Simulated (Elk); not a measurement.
Doping CaF$_{2}$ through the nuclear charge of Ca

The nuclei carry fractional charges, and the cell as many electrons: an alchemical model of alloying.

The cell is held:

```
cell (Å)
  0.0000 2.7310 2.7310
  2.7310 0.0000 2.7310
  2.7310 2.7310 0.0000
atom  nuclear charge  fractional position
  1  20.00  0.0000 0.0000 0.0000
  2  9.00  0.2500 0.2500 0.2500
  3  9.00  0.7500 0.7500 0.7500
```

The cell is entry 1000043 of the Crystallography Open Database, unrelaxed.

Computed with Elk 11.2.3 (with local patches); functional PBE, scalar-relativistic. Settings: a Γ-centred 10×10×10 k mesh, Fermi–Dirac smearing of 0.054 eV, R·Kmax = 7.5, lmax = 8, sphere radii Ca 2.31, F 1.92 bohr, no spin polarisation. Methods: all-electron APW+lo with Dirac cores.

Elk's basis wasn't converged run by run; on seven test crystals its gaps without spin–orbit coupling lay within 0.04 eV of a second all-electron code.

Atom 1 changes charge, and the electrons follow. A fractional atom takes the basis of the next heavier element. The F 1s level counts as depth below the Fermi level (valence top where gapped). N(EF) comes from the interpolated density of states, gaps from the mesh and a band path.

```
                              charges  gap (eV)  N(EF), interpolated DOS (states/eV/atom)  sphere electrons − Z, atom 1  interstitial electrons  F 1s (eV)
                         19.60 (K–Ca)      0.00                                         ?                        -1.704                   1.989     651.17
                         19.80 (K–Ca)      0.00                                      1.19                        -1.823                   2.025     651.08
                           20.00 (Ca)      7.31                                         0                        -1.942                   2.066     651.05
                        20.20 (Ca–Sc)      0.00                                      0.49                        -2.019                   2.157     658.93
                        20.40 (Ca–Sc)      0.00                                      0.74                        -2.059                   2.207     658.75
host + 0.40 e on a uniform background      0.00                                         ?                        -1.842                   2.325     659.08
```

Question: Give the missing entry: row "19.60 (K–Ca)", column "N(EF), interpolated DOS (states/eV/atom)".

Answer: 1.60.

Question: Fill in "N(EF), interpolated DOS (states/eV/atom)" for the row "host + 0.40 e on a uniform background".

Answer: 0.63.

Time and hardware: 6 timed runs behind this (inputs of 3 atoms) took 30 to 32 s of wall time each (median 32 s), on one thread of Arm Neoverse V1. Launch command: `OMP_NUM_THREADS=1 elk`. The machines were shared with other jobs, which can slow a run.
